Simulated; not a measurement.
The following input was run with an electronic-structure code.

```yaml
crystal:
  lattice:
    - [5.0015967774, 0.0, 0.0]
    - [0.0, 5.0015967774, 0.0]
    - [0.0, 0.0, 5.0015967774]
  atoms:
    - { symbol: Cs, position: [0.5, 0.5, 0.5] }
    - { symbol: Pb, position: [0.0, 0.0, 0.0] }
    - { symbol: F, position: [0.5, 0.0, 0.0] }
    - { symbol: F, position: [0.0, 0.5, 0.0] }
    - { symbol: F, position: [0.0, 0.0, 0.5] }
basis:
  ecutwfc: 420
kpoints:
  mp_grid: { grid: [6, 6, 6] }
hamiltonian:
  xc: pbe
scf:
  occupations: { method: gaussian, width: 0.02 }
output:
  forces: true
  stress: true
  eigenvalues: true
```

Run as
```bash
dft run input.yaml --threads 1 --pin off --max-ram 2560MiB --backend cpu --events-out ev --progress --plain --runs-dir out
```

Level of theory: DFT PBE, scalar-relativistic, plane waves, PAW.

Abridged output (final results; tables in files aren't shown):

```
SCF 1 converged in 6 iterations: F = -20006.457548 eV  dr2 = 1.38e-8
SCF converged after 6 iterations
Free energy (F): -20006.457548 eV
Harris-Foulkes:  -20006.457548 eV  (|F-HF|=4.99e-9)
Internal energy: -20006.457548 eV  (E = F + TS)
E sigma→0 (E₀):  -20006.457548 eV
Fermi energy:    5.476876 eV
--- Per-component energies (eV) ---
  E_band       = -264.103313
  E_kinetic    = 1044.393208
  E_local      = -3761.627090  (includes V_loc(G=0)·N_el)
  E_nonlocal   = 600.072796
  E_hartree    = 1482.673227
  E_xc         = -635.700563
  E_vxc        = -566.649935  (∫ρ·V_xc dr)
  E_paw        = -16068.923717  (= ΣΔE_a)
  E_vpaw       = -545.646578  (= ΣTr[D̂ρ^β])
  E_aug_tail   = 0.006177  (compensation charges beyond the density's cutoff)
  E_ewald      = -2667.351586
  E_smearing   =  0.000000  (= −TS)
--- Forces (eV/Å), atoms counted from 1 ---
  atom   1  Cs     0.00000000     0.00000000     0.00000000
  atom   2  Pb     0.00000000     0.00000000     0.00000000
  atom   3  F      0.00000000     0.00000000     0.00000000
  atom   4  F      0.00000000     0.00000000     0.00000000
  atom   5  F      0.00000000     0.00000000     0.00000000
--- Stress (GPa, compression-positive) ---
       -1.962345       0.000000       0.000000
        0.000000      -1.962345       0.000000
        0.000000       0.000000      -1.962345
  P = ⅓ Tr σ = -1.9623 GPa (-19.623 kbar)
--- Band table (eV; the first three rows and the last of 20) ---
  k-point 0: bands = ["-17.6254", "-17.4964", "-17.4964", "-16.6492", "-11.7746", "-11.7746", "-11.7746", "-11.5877", "-11.5877", "-3.4758", "-3.4758", "-3.4758", "-1.7732", "-0.2677", "-0.2677", "-0.2677", "1.1863", "1.1863", "1.1863", "1.2527", "1.2527", "1.2527", "8.7118", "9.2839", "9.2839", "10.1505", "10.1505"]
  k-point 1: bands = ["-17.6106", "-17.4962", "-17.4919", "-16.6530", "-11.7757", "-11.7757", "-11.7745", "-11.6267", "-11.5877", "-3.5122", "-3.4627", "-3.4627", "-2.1336", "-0.2630", "-0.2630", "0.2861", "1.1683", "1.1752", "1.1752", "1.2389", "1.2389", "1.2978", "8.5079", "9.4109", "9.5169", "9.8950", "9.8950"]
  k-point 2: bands = ["-17.5801", "-17.4959", "-17.4833", "-16.6606", "-11.7781", "-11.7781", "-11.7744", "-11.7050", "-11.5877", "-3.5912", "-3.4360", "-3.4360", "-2.5354", "-0.2549", "-0.2549", "0.7727", "1.1324", "1.1572", "1.1572", "1.2087", "1.2087", "1.7884", "7.7902", "9.5838", "9.5838", "9.6871", "10.5876"]
  k-point 19: bands = ["-17.4668", "-17.4668", "-17.4668", "-16.6642", "-11.8139", "-11.8139", "-11.7840", "-11.7840", "-11.7840", "-4.0819", "-3.6064", "-3.6064", "-3.6064", "1.0057", "1.0057", "1.0057", "1.0398", "1.0398", "1.4222", "1.4222", "1.4222", "3.8964", "7.0575", "7.0575", "7.0575", "12.0741", "12.0741"]
```

The calculation finished and met its thresholds.

It took 4.1 s on 1 thread of Arm Neoverse V1, on a shared host, peak memory 0.39 GiB.

Spin–orbit coupling is left out, which can shift energies with elements as heavy as these.